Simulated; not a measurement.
# WS2: the cell at several levels of theory

Aim: relax WS2 (2H-MoS2 type) with PBE-D3(BJ), r2SCAN+rVV10 and PBE-D4 and see how far the functionals disagree on the cell.

The runs shown are made with an electronic-structure code. PAW datasets, plane waves, zero pressure. Spin-unpolarised throughout; all numbers are computed.

**Experimental background.**

From “Random anion distribution in MSxSe2−x (M = Mo, W) crystals and nanosheets”, 2018, pmc:9078701, for a bulk crystal of WS2: lattice constant a 3.1532 ± 0.0004 Å.

From “Pressure coefficients for direct optical transitions in MoS2, MoSe2, WS2, and WSe2 crystals and semiconductor to metal transitions”, 2016, pmc:4877596, for a bulk crystal of WS2: lattice constant c 12.32 Å.

The runs below are set against these values where they give the same quantity.

**1. The system as given**

This is the cell as the run starts from it, not yet at rest; its lengths are not the crystal's.

It is hexagonal, P6_3/mmc (No. 194); a = 3.601 Å, c = 12.868 Å in the conventional setting, 24.09 Å³ an atom. W has 6 S at 2.72 Å; S has 3 W at 2.72 Å.

Structure file:

```xyz
6
Lattice="3.6014 0.0000 0.0000 -1.8007 3.1189 0.0000 0.0000 0.0000 12.8676" Properties=species:S:1:pos:R:3 pbc="T T T"
W     0.0000    2.0792    3.2169
W     1.8007    1.0396    9.6507
S     1.8007    1.0396    4.9750
S     1.8007    1.0396    1.4587
S     0.0000    2.0792   11.4088
S     0.0000    2.0792    7.8925
```

**2. PBE-D3(BJ): cell and atoms**

input.yaml reads:

```yaml
crystal:
  lattice:
    - [3.60135678, 0.0, 0.0]
    - [-1.80067839, 3.1188664596, 0.0]
    - [0.0, 0.0, 12.86757072]
  atoms:
    - { symbol: W, position: [0.3333333333, 0.6666666667, 0.25] }
    - { symbol: W, position: [0.6666666667, 0.3333333333, 0.75] }
    - { symbol: S, position: [0.6666666667, 0.3333333333, 0.3866336132] }
    - { symbol: S, position: [0.6666666667, 0.3333333333, 0.1133663868] }
    - { symbol: S, position: [0.3333333333, 0.6666666667, 0.8866336132] }
    - { symbol: S, position: [0.3333333333, 0.6666666667, 0.6133663868] }
kpoints:
  mp_grid: { grid: [12, 12, 2] }
hamiltonian:
  xc: pbe
  dispersion: d3bj
scf:
  occupations: { method: fermi_dirac, width: 0.02 }
relax:
  f_tol: 0.005
  cell: {}
output:
  write_density: true
  write_potential: true
  elf: true
  volumetric_format: npy
```

Launch:

```console
> dft run input.yaml --threads 4 --pin off --max-ram 7372MiB --backend cpu --events-out ev --progress --plain --runs-dir out
```

What it wrote:

```text
Warning: RAYON_NUM_THREADS=4 ignored (pool sized by the plan → 4); use --threads N
Engine: dft, aarch64-unknown-linux-gnu
Pseudopotentials: kind: paw
Pseudopotential: W, paw, valence charge 14, recommended cutoff 420 eV (normal), W.paw
Pseudopotential: S, paw, valence charge 6, recommended cutoff 420 eV (normal), S.paw
Functional definition: PBE
  parameter kappa = 0.804
  parameter beta = 0.06672455060314922
  exchange = pbe_x(kappa = kappa, mu = beta*pi^2/3)
  correlation = pbe_c(beta = beta)
Crystal: 6 atoms, lattice volume = 144.530 Å³
Basis set: ecut = 420 eV, 2791 PW (Γ), exchange–correlation on 50×50×180 points (8 copies of the dense FFT grid, shifted against one another)
Bands: 32, of which v1, the nominal top of the filled ones, is band 26 counted from 1 (25 counted from 0)
Symmetry: 24 space group operations
Space group: P63/mmc (ITA 194), of the structure as read, at distance tolerance 5.2e-5 Å
k-points: 38 of 288
Non-local potential: W, projectors of the file, l = 0: 3, l = 1: 2, l = 2: 2, l = 3: 1
Non-local potential: S, projectors of the file, l = 0: 2, l = 1: 2, l = 2: 2
PAW form: soft (Blöchl's): semilocal exchange-correlation on the pseudo side does not see the compensation charge
PAW one-centre angular grid: W, 590 points (default); XC on 64 Gauss nodes
PAW one-centre angular grid: S, 110 points (default); XC on 64 Gauss nodes
Initial density: superposition of atomic densities (neutral atoms: chi_scale 0, normalization atom), corrected by the library's trained network
Initial wavefunctions: pseudopotential atomic-orbital guess
Functional: x = pbe(κ = 0.804, μ = 0.2195149727645171), c = pbe(β = 0.06672455060314922)
SCF iter   1: F=—  HF=-24379.902906 eV  |F-HF|=—  |Δ(HF+E_count)|=         —  Δρ=5.90e-3  dr2=1.04e-1  ethr=1.77e-3  ⟨swp⟩=6.1  Hψ=5279  notcnv=0
preconditioner: auto → Resta (q_TF=auto, 2.301 Å⁻¹)  ε∞=9.6  [insulator: Δε(μ)=0.769 eV  Ē_g=6.306 eV  σ=0.020 eV  W_gap=1.00  n_scr=38 (ndim 8)  ℏωp=18.5 eV  f_vac=0.026  D(μ)=0.00/eV (n_scr^D=0)  ε∞_Penn≈9.6]
SCF iter   2: F=—  HF=-24379.902158 eV  |F-HF|=—  |Δ(HF+E_count)|=   7.48e-4  Δρ=3.24e-3  dr2=2.01e-2  ethr=2.00e-4  ⟨swp⟩=2.1  Hψ=1711  notcnv=0  defer=51
SCF iter   3: F=—  HF=-24379.901893 eV  |F-HF|=—  |Δ(HF+E_count)|=   2.65e-4  Δρ=1.75e-3  dr2=2.32e-3  ethr=3.87e-5  ⟨swp⟩=2.0  Hψ=1725  notcnv=0  defer=51
SCF iter   4: F=—  HF=-24379.904256 eV  |F-HF|=—  |Δ(HF+E_count)|=   2.36e-3  Δρ=2.18e-4  dr2=4.50e-5  ethr=4.47e-6  ⟨swp⟩=2.0  Hψ=1953  notcnv=0  defer=51
SCF iter   5: F=—  HF=-24379.904454 eV  |F-HF|=—  |Δ(HF+E_count)|=   1.97e-4  Δρ=3.79e-5  dr2=3.85e-6  ethr=8.66e-8  ⟨swp⟩=2.0  Hψ=1809  notcnv=0  defer=51
SCF iter   6: F=—  HF=-24379.904455 eV  |F-HF|=—  |Δ(HF+E_count)|=   1.63e-6  Δρ=1.02e-5  dr2=1.50e-7  ethr=7.40e-9  ⟨swp⟩=2.0  Hψ=1654  notcnv=0  defer=51
SCF iter   7: F=-24379.904455 eV  HF=-24379.904455 eV  |F-HF|=5.54e-9  |Δ(HF+E_count)|=   2.26e-7  Δρ=1.81e-6  dr2=5.31e-9  ethr=1.92e-10  ⟨swp⟩=9.0  Hψ=8012  notcnv=0
WARN: dispersion: an atom stands within reach of a switch of its C6 between two reference coordination numbers of its element: through that C6 alone, e_disp changes by 0.025 eV or more while the distances to its neighbours run over a stretch of 0.05 Å that contains this geometry (sites counted from 0 in the run's list of atoms or, in a supercell that it derives, in that cell's: here a list of 6) — site 0 (W): coordination number 6.235 (about 5.77 to 6.70 with every neighbour 0.05 Å farther or nearer), switch near 6.422 between the references 1.929 (weight 1.00) and 10.915 (weight 0.00), e_disp changing by some 0.12 eV; site 1 (W): coordination number 6.235 (about 5.77 to 6.70 with every neighbour 0.05 Å farther or nearer), switch near 6.422 between the references 1.929 (weight 1.00) and 10.915 (weight 0.00), e_disp changing by some 0.12 eV; some 0.24 eV in sum. This is how the published method behaves, and the energy and the forces stay consistent. Where you compare this geometry's total energy with another's, compare their components.e_disp too, and, where the geometries are yours to choose, keep both on one side of the switch, which a site's coordination number tells: a relaxation that ends in reach of it can search the other side under relax.adjacent_minimum: search, except where no move that the cell, the constraints and the symmetry allow carries the atom there
SCF 1 converged in 7 iterations: F = -24379.904455 eV  dr2 = 5.31e-9
relax step   1: F+E_penalty+E_count = -24379.90445544 eV  Δ(F+E_penalty+E_count) = +0.000e0 eV  max|allowed force component| = 3.597e0 eV/Å  Δτ_max = 0.0000 Å  P = -28.640 GPa  Ω = 144.530 Å³  (7 SCF iters, dr2 threshold 1.00e-7 eV, accepted)
Crystal: 6 atoms, lattice volume = 125.218 Å³
Basis set: ecut = 420 eV, 2441 PW (Γ), exchange–correlation on 50×50×180 points (8 copies of the dense FFT grid, shifted against one another)
Initial density: handed on by an earlier stage of this run
Initial wavefunctions: those handed on with the density
iter 1 solved again at ethr=9.59e-4 eV; its pass at ethr=3.10e-3 eV (dr2=4.99e-1 eV) is discarded
SCF iter   1: F=—  HF=-24384.124656 eV  |F-HF|=—  |Δ(HF+E_count)|=         —  Δρ=1.45e-2  dr2=4.99e-1  ethr=9.59e-4  ⟨swp⟩=1.0  Hψ=7213  notcnv=0
preconditioner: auto → LDOS  [metal: Δε(μ)=0.056 eV  Ē_g=7.518 eV  σ=0.020 eV  W_gap=0.46  n_scr=38 (ndim 8)  ℏωp=19.9 eV  f_vac=0.025  D(μ)=0.24/eV (n_scr^D=2)  β→1.0]
SCF iter   2: F=—  HF=-24384.728414 eV  |F-HF|=—  |Δ(HF+E_count)|=   6.04e-1  Δρ=2.99e-2  dr2=4.07e0  ethr=9.59e-4  ⟨swp⟩=4.4  Hψ=3151  notcnv=0  recentre
preconditioner: auto → Resta (q_TF=auto, 2.357 Å⁻¹)  ε∞=7.2  [insulator: Δε(μ)=0.514 eV  Ē_g=7.996 eV  σ=0.020 eV  W_gap=1.00  n_scr=38 (ndim 8)  ℏωp=19.9 eV  f_vac=0.036  D(μ)=0.00/eV (n_scr^D=0)  ε∞_Penn≈7.2  β→0.5]
SCF iter   3: F=—  HF=-24384.033117 eV  |F-HF|=—  |Δ(HF+E_count)|=   6.95e-1  Δρ=5.88e-3  dr2=3.76e-2  ethr=9.59e-4  ⟨swp⟩=3.6  Hψ=2844  notcnv=0  defer=59
SCF iter   4: F=—  HF=-24384.024855 eV  |F-HF|=—  |Δ(HF+E_count)|=   8.26e-3  Δρ=9.19e-4  dr2=1.52e-3  ethr=7.23e-5  ⟨swp⟩=2.2  Hψ=2036  notcnv=0  defer=59
SCF iter   5: F=—  HF=-24384.025015 eV  |F-HF|=—  |Δ(HF+E_count)|=   1.60e-4  Δρ=6.50e-4  dr2=1.40e-3  ethr=2.92e-6  ⟨swp⟩=2.1  Hψ=2006  notcnv=0  defer=59
SCF iter   6: F=—  HF=-24384.024854 eV  |F-HF|=—  |Δ(HF+E_count)|=   1.60e-4  Δρ=2.65e-4  dr2=2.58e-4  ethr=2.68e-6  ⟨swp⟩=2.0  Hψ=1301  notcnv=0  defer=59
SCF iter   7: F=—  HF=-24384.024772 eV  |F-HF|=—  |Δ(HF+E_count)|=   8.20e-5  Δρ=5.07e-5  dr2=9.45e-6  ethr=4.96e-7  ⟨swp⟩=2.0  Hψ=1537  notcnv=0  defer=59
SCF iter   8: F=-24384.024773 eV  HF=-24384.024773 eV  |F-HF|=2.64e-8  |Δ(HF+E_count)|=   5.69e-7  Δρ=5.81e-6  dr2=1.16e-7  ethr=1.15e-9  ⟨swp⟩=8.4  Hψ=9296  notcnv=0
SCF 2 converged in 8 iterations: F = -24384.024773 eV  dr2 = 1.16e-7
relax step   2: F+E_penalty+E_count = -24384.02477294 eV  Δ(F+E_penalty+E_count) = -4.120e0 eV  max|allowed force component| = 5.176e-1 eV/Å  Δτ_max = 0.1687 Å  P = -14.960 GPa  Ω = 125.218 Å³  energy of the carried Pulay correction = +1.779e-3 eV  (8 SCF iters, dr2 threshold 6.00e-7 eV, accepted)
Crystal: 6 atoms, lattice volume = 112.356 Å³
Basis set: ecut = 420 eV, 2225 PW (Γ), exchange–correlation on 50×50×180 points (8 copies of the dense FFT grid, shifted against one another)
iter 1 solved again at ethr=6.11e-4 eV; its pass at ethr=3.10e-3 eV (dr2=3.18e-1 eV) is discarded
SCF iter   1: F=—  HF=-24385.177725 eV  |F-HF|=—  |Δ(HF+E_count)|=         —  Δρ=7.85e-3  dr2=3.17e-1  ethr=6.11e-4  ⟨swp⟩=1.0  Hψ=7397  notcnv=0
preconditioner: auto → Resta (q_TF=auto, 2.400 Å⁻¹)  ε∞=7.5  [insulator: Δε(μ)=0.410 eV  Ē_g=8.220 eV  σ=0.020 eV  W_gap=1.00  n_scr=26 (ndim 8)  ℏωp=21.0 eV  f_vac=0.020  D(μ)=0.00/eV (n_scr^D=0)  ε∞_Penn≈7.5]
SCF iter   2: F=—  HF=-24385.127471 eV  |F-HF|=—  |Δ(HF+E_count)|=   5.03e-2  Δρ=3.68e-3  dr2=3.66e-2  ethr=6.09e-4  ⟨swp⟩=2.4  Hψ=1793  notcnv=0
SCF iter   3: F=—  HF=-24385.119069 eV  |F-HF|=—  |Δ(HF+E_count)|=   8.40e-3  Δρ=1.53e-3  dr2=1.05e-2  ethr=7.04e-5  ⟨swp⟩=2.1  Hψ=1908  notcnv=0
SCF iter   4: F=—  HF=-24385.117455 eV  |F-HF|=—  |Δ(HF+E_count)|=   1.61e-3  Δρ=6.03e-4  dr2=5.85e-4  ethr=2.02e-5  ⟨swp⟩=2.2  Hψ=1977  notcnv=0
SCF iter   5: F=—  HF=-24385.117625 eV  |F-HF|=—  |Δ(HF+E_count)|=   1.70e-4  Δρ=1.17e-4  dr2=2.18e-5  ethr=1.13e-6  ⟨swp⟩=2.0  Hψ=1876  notcnv=0
SCF iter   6: F=—  HF=-24385.117665 eV  |F-HF|=—  |Δ(HF+E_count)|=   3.99e-5  Δρ=2.89e-5  dr2=1.27e-6  ethr=4.19e-8  ⟨swp⟩=2.0  Hψ=1849  notcnv=0
SCF iter   7: F=-24385.117668 eV  HF=-24385.117668 eV  |F-HF|=1.90e-7  |Δ(HF+E_count)|=   2.90e-6  Δρ=7.33e-6  dr2=5.69e-8  ethr=1.15e-9  ⟨swp⟩=10.1  Hψ=8903  notcnv=0
SCF 3 converged in 7 iterations: F = -24385.117668 eV  dr2 = 5.69e-8
relax step   3: F+E_penalty+E_count = -24385.11766769 eV  Δ(F+E_penalty+E_count) = -1.093e0 eV  max|allowed force component| = 4.965e-1 eV/Å  Δτ_max = 0.0033 Å  P = -3.499 GPa  Ω = 112.356 Å³  energy of the carried Pulay correction = +3.114e-3 eV  (7 SCF iters, dr2 threshold 6.00e-7 eV, accepted)
[... 11 lines left out ...]
relax step   4: F+E_penalty+E_count = -24385.25740750 eV  Δ(F+E_penalty+E_count) = -1.397e-1 eV  max|allowed force component| = 3.179e-1 eV/Å  Δτ_max = 0.1429 Å  P = +2.386 GPa  Ω = 99.438 Å³  energy of the carried Pulay correction = +4.596e-3 eV  (6 SCF iters, dr2 threshold 6.00e-7 eV, accepted)
[... 11 lines left out ...]
relax step   5: F+E_penalty+E_count = -24385.32252495 eV  Δ(F+E_penalty+E_count) = -6.512e-2 eV  max|allowed force component| = 1.323e-2 eV/Å  Δτ_max = 0.0740 Å  P = -0.418 GPa  Ω = 105.305 Å³  energy of the carried Pulay correction = +3.904e-3 eV  (6 SCF iters, dr2 threshold 6.00e-7 eV, accepted)
[... 9 lines left out ...]
relax step   6: F+E_penalty+E_count = -24385.32329831 eV  Δ(F+E_penalty+E_count) = -7.734e-4 eV  max|allowed force component| = 6.154e-3 eV/Å  Δτ_max = 0.0059 Å  P = -0.014 GPa  Ω = 104.701 Å³  energy of the carried Pulay correction = +3.973e-3 eV  (5 SCF iters, dr2 threshold 4.46e-7 eV, accepted)
[... 10 lines left out ...]
relax step   7: F+E_penalty+E_count = -24385.32332179 eV  Δ(F+E_penalty+E_count) = -2.348e-5 eV  max|allowed force component| = 7.205e-4 eV/Å  Δτ_max = 0.0011 Å  P = +0.002 GPa  Ω = 104.624 Å³  energy of the carried Pulay correction = +3.982e-3 eV  (6 SCF iters, accepted)
Basis set: ecut = 420 eV, 2033 PW (Γ), exchange–correlation on 48×48×180 points (8 copies of the dense FFT grid, shifted against one another)
Initial wavefunctions: pseudopotential atomic-orbital guess (no wavefunctions were taken with the density)
iter 1 solved again at ethr=2.12e-7 eV; its pass at ethr=3.10e-3 eV (dr2=1.10e-4 eV) is discarded
SCF iter   1: F=—  HF=-24385.319892 eV  |F-HF|=—  |Δ(HF+E_count)|=         —  Δρ=3.35e-4  dr2=1.51e-5  ethr=2.12e-7  ⟨swp⟩=3.1  Hψ=8963  notcnv=0
preconditioner: auto → Resta (q_TF=auto, 2.428 Å⁻¹)  ε∞=7.6  [insulator: Δε(μ)=0.891 eV  Ē_g=8.471 eV  σ=0.020 eV  W_gap=1.00  n_scr=26 (ndim 8)  ℏωp=21.8 eV  f_vac=0.009  D(μ)=0.00/eV (n_scr^D=0)  ε∞_Penn≈7.6]
SCF iter   2: F=—  HF=-24385.319958 eV  |F-HF|=—  |Δ(HF+E_count)|=   6.62e-5  Δρ=1.76e-4  dr2=4.06e-6  ethr=2.91e-8  ⟨swp⟩=1.1  Hψ=1278  notcnv=0
SCF iter   3: F=—  HF=-24385.319958 eV  |F-HF|=—  |Δ(HF+E_count)|=   8.04e-8  Δρ=8.33e-6  dr2=6.59e-8  ethr=7.81e-9  ⟨swp⟩=2.9  Hψ=2202  notcnv=0
SCF iter   4: F=—  HF=-24385.319958 eV  |F-HF|=—  |Δ(HF+E_count)|=   4.33e-9  Δρ=3.43e-6  dr2=9.96e-9  ethr=1.27e-10  ⟨swp⟩=2.2  Hψ=1708  notcnv=0
SCF iter   5: F=—  HF=-24385.319958 eV  |F-HF|=—  |Δ(HF+E_count)|=  5.42e-10  Δρ=9.78e-7  dr2=4.52e-10  ethr=1.92e-11  ⟨swp⟩=2.3  Hψ=1679  notcnv=0
SCF iter   6: F=-24385.319958 eV  HF=-24385.319958 eV  |F-HF|=1.46e-11  |Δ(HF+E_count)|=  2.91e-11  Δρ=2.08e-7  dr2=1.94e-11  ethr=1.00e-12  ⟨swp⟩=7.1  Hψ=6029  notcnv=0
SCF 8 converged in 6 iterations: F = -24385.319958 eV  dr2 = 1.94e-11
relax step   8: F+E_penalty+E_count = -24385.31995838 eV  Δ(F+E_penalty+E_count) = +3.363e-3 eV  max|allowed force component| = 1.247e-3 eV/Å  Δτ_max = 0.0000 Å  P = -0.003 GPa  Ω = 104.624 Å³  stress off target by 3.65e-3 GPa  SCF on the basis re-selected at this cell (its energy is not comparable with the rows above)  (6 SCF iters)
basis re-selected at this cell: Δ(F+E_penalty+E_count) = +3.363e-3 eV, ΔP = -0.005 GPa vs the last step (what re-selecting the basis moved, of the pressure what is left beyond the Pulay correction that the steps carried, after the strain that the cell walked since its last selection, with what the two solves' SCF thresholds leave and, on support functions, any second-order correction that the steps lacked; it is no measure of the basis error at this ecutwfc). The dense FFT grid was sized anew with the basis: this SCF ran on 24×24×90 points, the steps before it on 25×25×90, so part of this shift can come from that change (see relax.cell in the input reference). This SCF's stress stands 3.65e-3 GPa from its target on what of the cell is left free (relax.cell.stress_tol is 5.00e-2 GPa) and its largest allowed force component is 1.25e-3 eV/Å (relax.f_tol is 5.00e-3 eV/Å): within both
SCF converged after 6 iterations
Free energy (F): -24385.319958 eV
Harris-Foulkes:  -24385.319958 eV  (|F-HF|=1.46e-11)
Internal energy: -24385.319958 eV  (E = F + TS)
E sigma→0 (E₀):  -24385.319958 eV
Fermi energy:    12.493963 eV
--- Per-component energies (eV) ---
  E_band       = -357.516236
  E_kinetic    = 1334.637367
  E_local      = -3361.820576  (includes V_loc(G=0)·N_el)
  E_nonlocal   = 114.823921
  E_hartree    = 1328.233835
  E_xc         = -925.244110
  E_vxc        = -831.358392  (∫ρ·V_xc dr)
  E_paw        = -19526.335737  (= ΣΔE_a)
  E_vpaw       = -270.266013  (= ΣTr[D̂ρ^β])
  E_aug_tail   = -0.000123  (compensation charges beyond the density's cutoff)
  E_ewald      = -3347.003791
  E_disp       = -2.610745  (pairwise vdW)
  E_smearing   = -0.000000  (= −TS)
  E_closure    = 0.000000  (closes the sum)
  Σ components = -24385.319958   (vs F -24385.319958, Δ=0.00e0)
--- Forces (eV/Å), atoms counted from 1 ---
  atom   1  W      0.00000000    -0.00000000    -0.00000000
  atom   2  W      0.00000000     0.00000000     0.00000000
  atom   3  S     -0.00000000     0.00000000     0.00124731
  atom   4  S     -0.00000000     0.00000000    -0.00124731
  atom   5  S     -0.00000000    -0.00000000     0.00124731
  atom   6  S     -0.00000000    -0.00000000    -0.00124731
  max |Σ_I F_I| component: 1.16e-17 eV/Å
--- Stress (GPa, compression-positive) ---
       -0.003654      -0.000000      -0.000000
       -0.000000      -0.003654       0.000000
       -0.000000       0.000000      -0.000788
  P = ⅓ Tr σ = -0.0027 GPa (-0.027 kbar)
--- Band table (eV; the first three rows and the last of 38) ---
  k-point 0: bands = ["-62.5231", "-62.5231", "-26.8239", "-26.8239", "-26.6419", "-26.6419", "-26.6419", "-26.6419", "-3.6420", "-3.3592", "-2.1334", "-1.6063", "4.3023", "5.5039", "8.0762", "8.5504", "8.5504", "8.5685", "8.5685", "9.7766", "9.7766", "9.8447", "9.8447", "10.6452", "10.7697", "12.0665", "14.3156", "14.3156", "14.3286", "14.3286", "14.3353", "14.3353"]
  k-point 1: bands = ["-62.5231", "-62.5231", "-26.8239", "-26.8239", "-26.6419", "-26.6419", "-26.6419", "-26.6419", "-3.5198", "-3.5198", "-1.8562", "-1.8562", "4.8134", "4.8134", "8.5593", "8.5593", "8.5593", "8.5593", "9.1172", "9.1172", "9.8106", "9.8106", "9.8106", "9.8106", "11.7574", "11.7574", "14.3023", "14.3023", "14.3023", "14.3023", "14.4692", "14.4692"]
  k-point 2: bands = ["-62.5219", "-62.5219", "-26.8194", "-26.8193", "-26.6671", "-26.6671", "-26.6477", "-26.6477", "-3.5237", "-3.2410", "-2.0811", "-1.5694", "4.4447", "5.6454", "7.9069", "8.2377", "8.2680", "8.6623", "8.6881", "9.3423", "9.5870", "9.6612", "9.8404", "10.7708", "10.7871", "11.8188", "14.1963", "14.2175", "14.2188", "14.2834", "14.3101", "14.4741"]
  k-point 37: bands = ["-62.5016", "-62.5016", "-26.9149", "-26.9149", "-26.8792", "-26.8792", "-26.7469", "-26.7469", "-0.9560", "-0.9560", "-0.8926", "-0.8926", "5.5039", "5.5039", "5.9041", "5.9041", "6.8223", "6.8223", "7.1982", "7.1982", "8.2790", "8.2790", "8.8946", "8.8946", "11.3576", "11.3576", "13.3247", "13.3247", "14.5666", "14.5666", "15.4280", "15.4280"]
--- Relaxed structure (7 steps of the walk, 7 accepted, 1 SCFs on fresh bases) ---
  F+E_penalty+E_count = -24385.31995838 eV   max|allowed force component| = 1.247e-3 eV/Å   (the final SCF, on the basis selected at the relaxed cell)
  cell:  # Å, volume = 104.6237 Å³
    - [3.154149847414162, -3.348208342163811e-33, 1.2026138042273703e-17]
    - [-1.577074923707081, 2.731573895203475, -6.0130690211368536e-18]
    - [4.296913391256055e-17, -1.0074169909845972e-32, 12.143242215978452]
  atoms:
    - { symbol: W, position: [0.33333333333333326, 0.6666666666666665, 0.24999999999999997] }
    - { symbol: W, position: [0.6666666666666665, 0.33333333333333326, 0.7499999999999999] }
    - { symbol: S, position: [0.6666666666666665, 0.33333333333333326, 0.3796729633563599] }
    - { symbol: S, position: [0.6666666666666665, 0.33333333333333326, 0.12032703664363999] }
    - { symbol: S, position: [0.33333333333333326, 0.6666666666666665, 0.8796729633563599] }
    - { symbol: S, position: [0.33333333333333326, 0.6666666666666665, 0.6203270366436399] }
```

Wall time 23 s (4 threads of Arm Neoverse V1, shared host); peak memory 0.54 GiB.

The steps:

| step | energy change (meV/atom) | largest force (eV/Å) | pressure (GPa) | volume (Å³/atom) |
| --- | --- | --- | --- | --- |
| 1 | 0.0 | 3.5965 | -28.64 | 24.088 |
| 2 | -686.7 | 0.5176 | -14.96 | 20.870 |
| 3 | -868.9 | 0.4965 | -3.50 | 18.726 |
| 4 | -892.2 | 0.3179 | 2.39 | 16.573 |
| 5 | -903.0 | 0.0132 | -0.42 | 17.551 |
| 6 | -903.1 | 0.0062 | -0.01 | 17.450 |
| 7 | -903.1 | 0.0007 | 0.00 | 17.437 |
| 8 | -902.6 | 0.0012 | 0.00 | 17.437 |

Step 8 solves the same cell on a plane-wave basis chosen anew, so the energy can jump there without a move.

The table lists every geometry solved, with passes on a fresh basis, whose energies don't compare exactly with the rows above.

|  | before | after | change |
| --- | --- | --- | --- |
| a (Å) | 3.601 | 3.154 | -12.42 % |
| c (Å) | 12.868 | 12.143 | -5.63 % |
| volume (Å³/atom) | 24.088 | 17.437 | -27.61 % |
| shortest distance (Å) | 2.723 | 2.407 | -11.59 % |
| space group | P6_3/mmc | P6_3/mmc | same |

Density in a lattice plane of the grid's cell (edges 3.15 and 12.14 Å, at 0.333 of the third edge), which holds W and S.

Ten even steps from '0' (0.04 e/Å³) to '9' (4.42 e/Å³):
```
000000
010000
010000
000373
101999
000383
010000
010000
000000
000000
000111
000212
000212
000111
121000
000111
000212
000212
000010
000000
```
Columns run along the first of these edges and rows up along the second, over one cell in 6 and 20 even steps from the bottom left corner. Atoms in the plane (fractional): W at (0.67, 0.75), S at (0.67, 0.38), S at (0.67, 0.12).

ELF in the same plane.

Ten even steps from '0' (0.02) to '9' (0.95):
```
474000
787212
676323
242474
232707
242474
676312
787212
464000
000131
404999
717727
616727
212666
242111
212666
616727
717827
404999
000131
```
Columns run along the first of these edges and rows up along the second, over one cell in 6 and 20 even steps from the bottom left corner. Atoms in the plane (fractional): W at (0.67, 0.75), S at (0.67, 0.38), S at (0.67, 0.12).

Both are smooth fields of the valence electrons: close to the nuclei they are not physical.

Outside the cores ELF peaks at 0.96 beside S, off the lines to its neighbours, 0.9 Å from S; 0.87 on the S–W line, 0.8 Å from S; 0.54 between the atoms, 1.8 Å from W.

(Part 1 of 2 ends here.)
